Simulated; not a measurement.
All cells below were computed with PBEsol (plane-wave PAW, no spin polarisation, atoms fixed as given).

Problem. Rank them by pressure, from most stretched to most compressed.
A.
YSe (420 eV, 10×10×10 mesh on the cell that ran, as a rule the primitive one, fermi-dirac 0.1 eV)
```cif
data_structure
_symmetry_space_group_name_H-M 'Fm-3m'
_symmetry_Int_Tables_number 225
_cell_length_a 5.6507
_cell_length_b 5.6507
_cell_length_c 5.6507
_cell_angle_alpha 90.000
_cell_angle_beta 90.000
_cell_angle_gamma 90.000
_cell_volume 180.43
loop_
_atom_site_label
_atom_site_type_symbol
_atom_site_symmetry_multiplicity
_atom_site_Wyckoff_symbol
_atom_site_fract_x
_atom_site_fract_y
_atom_site_fract_z
_atom_site_occupancy
Se1 Se 4 a 0.00000 0.00000 0.00000 1
Y1 Y 4 b 0.50000 0.00000 0.00000 1
```
B.
SrHfN2 (420 eV, 10×10×10 mesh on the cell that ran, as a rule the primitive one, fermi-dirac 0.1 eV)
```cif
data_structure
_symmetry_space_group_name_H-M 'R-3m:H'
_symmetry_Int_Tables_number 166
_cell_length_a 3.4824
_cell_length_b 3.4824
_cell_length_c 17.2670
_cell_angle_alpha 90.000
_cell_angle_beta 90.000
_cell_angle_gamma 120.000
_cell_volume 181.35
loop_
_atom_site_label
_atom_site_type_symbol
_atom_site_symmetry_multiplicity
_atom_site_Wyckoff_symbol
_atom_site_fract_x
_atom_site_fract_y
_atom_site_fract_z
_atom_site_occupancy
N1 N 6 c 0.00000 0.00000 0.23610 1
Hf1 Hf 3 b 0.33333 0.66667 0.16667 1
Sr1 Sr 3 a 0.00000 0.00000 0.00000 1
```
C.
ThAs (420 eV, 10×10×10 mesh on the cell that ran, as a rule the primitive one, fermi-dirac 0.0115 eV)
```
Th As
1.0
     0.00000    3.03005    3.03005
     3.03005    0.00000    3.03005
     3.03005    3.03005    0.00000
Th As
1 1
Direct
  0.50000 0.50000 0.50000
  0.00000 0.00000 0.00000
```

Solution. B (-12.1 GPa), C (-5.6 GPa), A (2.0 GPa).

Origins: ThAs, a known structure type with other elements, at an estimated volume; SrHfN2, a known structure type with other elements, at an estimated volume; YSe, a database entry at a rescaled volume. Caveats for one or more cells: many states at the Fermi level without spin polarisation, so a magnetic state may lie lower.

Run times: 3 timed runs behind this (inputs of 2 to 4 atoms) took 12 to 34 s of wall time each, on one thread (processor not recorded). The program was a development build.
